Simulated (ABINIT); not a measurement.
NbC (Niobocarbide):

```
Nb C
1.0
     0.00000    2.23455    2.23455
     2.23455    0.00000    2.23455
     2.23455    2.23455    0.00000
Nb C
1 1
Direct
  0.00000 0.00000 0.00000
  0.50000 0.50000 0.50000
```

Base run:

```yaml
Program: ABINIT 10.8.3 (patched build)
Functional: revPBE
Potentials_or_basis: JTH PAW PBE v2.0
Cutoff: 544 eV
k_mesh: 10 × 10 × 10
Occupations: fermi-dirac, width 0.05 eV
Spin: no spin polarisation
```

Its results: band gap on the k mesh none (metal or under the smearing width); pressure 5.2 GPa.

Problem. The run is repeated on the same cell with these changes: functional from revPBE to PBE; k mesh from 10 × 10 × 10 to 13 × 13 × 13. What comes out?

Solution. Band gap on the k mesh none (metal or under the smearing width); pressure 2.6 GPa.

Several settings changed at once, so the effect can't be laid on one alone.

Caveats: the PAW data sets were made with another functional, which shifts forces and pressure a little (some runs).

Wall times with 2 atoms in the input: PBE single point, 25 s; revPBE band structure, 31 s. They ran on one thread of Arm Neoverse V2. Launch command: `abinit run.abi > log 2>&1`. Each time covers all that its run computed. The hosts were shared with other jobs, which can slow a run.
